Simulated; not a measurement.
## WN: frozen-core PAW against all-electron methods

```
W N
1.0
     2.89000    0.00000    0.00000
    -1.44500    2.50281    0.00000
     0.00000    0.00000    2.83000
W N
1 1
Direct
  0.33333 0.66667 0.50000
  0.00000 0.00000 0.00000
```

Atoms are numbered in the order listed.

The conventional cell has a = 2.890 Å, b = 2.890 Å, c = 2.830 Å, α = 90.00°, β = 90.00°, γ = 120.00°. W (atom 1) has 6 N at 2.19 Å as nearest neighbours. Around N (atom 2) lie 6 W at 2.19 Å.

The geometry is COD entry 1539264, unchecked; take it as a test cell.

Spin polarisation is left out, and whether a magnetic state lies lower isn't shown here.

Spin–orbit coupling is left out, though it moves levels of the heavy atoms by tenths of an eV or more.

All numbers are computed: DFT, PBEsol, PAW with the program's default frozen-core files, scalar-relativistic; DFT, PBEsol, all-electron LAPW, scalar-relativistic.

For PAW: a Γ-centred 16×16×14 k mesh, Fermi–Dirac smearing of 0.03 eV, cutoff 420 eV, no spin polarisation; the PAW files were made with PBE, and the program remakes their frozen cores for this functional. LAPW targets a basis error of 1 meV/atom. The runs share mesh, smearing and spin set-up. Plane-wave (PAW) pressures include the program's estimate of the Pulay term.

Stress and pressure are positive in compression.

Levels count from the Fermi level.

| quantity | PAW | LAPW |
| --- | --- | --- |
| pressure (GPa) | -5.67 | -5.57 |
| stress xx (GPa) | -10.00 | -9.90 |
| stress zz (GPa) | 2.99 | 3.09 |
| highest filled level at M (eV) | -4.778 | -4.775 |
| lowest empty level at M (eV) | 0.502 | 0.503 |
| highest filled level at Γ (eV) | -4.444 | -4.441 |
| lowest empty level at Γ (eV) | 0.890 | 0.894 |
| highest filled level at H (eV) | -2.419 | -2.417 |
| lowest empty level at H (eV) | 2.260 | 2.269 |

PAW's pressure differs from the LAPW value by -0.10 GPa.

Timing: of two timed runs behind this (inputs of 2 atoms), the shorter took 7 s of wall time and the longer 63 s, on one thread (processor not recorded). Launch command: `dft run input.yaml --threads 1 --pin off --max-ram 2048MiB --backend cpu --events-out ev --progress --plain --runs-dir out`. The program was a development build.
